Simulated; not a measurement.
# Ti₃Zn₂O₈: field gradients at two levels of theory

Cell: a Materials Project structure (computed, not necessarily an observed phase), taken as it stands.

Space group P6_3mc (No. 186); a = 5.9669, c = 9.5532 Å, γ = 120.00°.

| site | Wyckoff | site symmetry | x | y | z |
| --- | --- | --- | --- | --- | --- |
| Ti | 6c | .m. | 0.8373 | 0.1627 | 0.7435 |
| Zn7 | 2b | 3m. | 0.3333 | 0.6667 | 0.5288 |
| Zn9 | 2b | 3m. | 0.3333 | 0.6667 | 0.9177 |
| O11 | 6c | .m. | 0.1629 | 0.3259 | 0.6457 |
| O17 | 6c | .m. | 0.4819 | 0.9639 | 0.3656 |
| O21 | 2a | 3m. | 0.0000 | 0.0000 | 0.8498 |
| O23 | 2b | 3m. | 0.6667 | 0.3333 | 0.6329 |

One atom of each set is listed.

First run. All values are calculated (DFT, PBE, plane waves and PAW, scalar-relativistic, 420 eV cutoff, Γ-centred 5×5×3 k-points, Fermi–Dirac smearing 0.02 eV), not measured.

```
site  V_zz (10²¹ V/m²)     η
  Ti              4.00  0.26
 Zn7             -1.47  0.00
 Zn9              3.85  0.00
 O11              2.99  0.64
 O17              3.16  0.14
 O21             -0.20  0.00
 O23              2.26  0.00
```

Second run. The same atoms and settings, except that the functional is r2SCAN and the cutoff is 500 eV.

Q: Given the first result, estimate the second.

A: 

```
site   V_zz     η  change of V_zz
  Ti   3.95  0.25           -0.05
 Zn7  -1.43  0.00           +0.04
 Zn9   3.93  0.00           +0.08
 O11   2.88  0.85           -0.11
 O17   3.05  0.32           -0.11
 O21  -0.38  0.00           -0.18
 O23   1.99  0.00           -0.27
```

The largest change of V_zz is on O23, from 2.26 to 1.99. In per cent, |V_zz| changes by -1 on Ti, -3 to +2 on Zn, -12 to -4 on O (all sites that start above 0.5). Where |V_zz| stays above 0.1, η moves most on O11, from 0.64 to 0.85.

For the second run: At this cell the r2SCAN pressure is -7 GPa, so with r2SCAN the cell would shrink if it were relaxed. The entry's cell may itself be off. The largest force is 0.5 eV/Å, so the atoms aren't at the calculated equilibrium and relaxing them would move these values. With these PAW files V_zz is typically within 2 to 3 % of all-electron values, but misses above 10 % occur on Zn.

Timing: of two timed runs behind this (inputs of 26 atoms), the shorter needed 73 s of wall time and the longer 2.4 min, on one thread of Arm Neoverse V1. Launch command: `dft run input.yaml --threads 1 --pin off --max-ram 2560MiB --backend cpu --events-out ev --progress --plain --runs-dir out`. The hosts were shared with other jobs. The program was a development build.
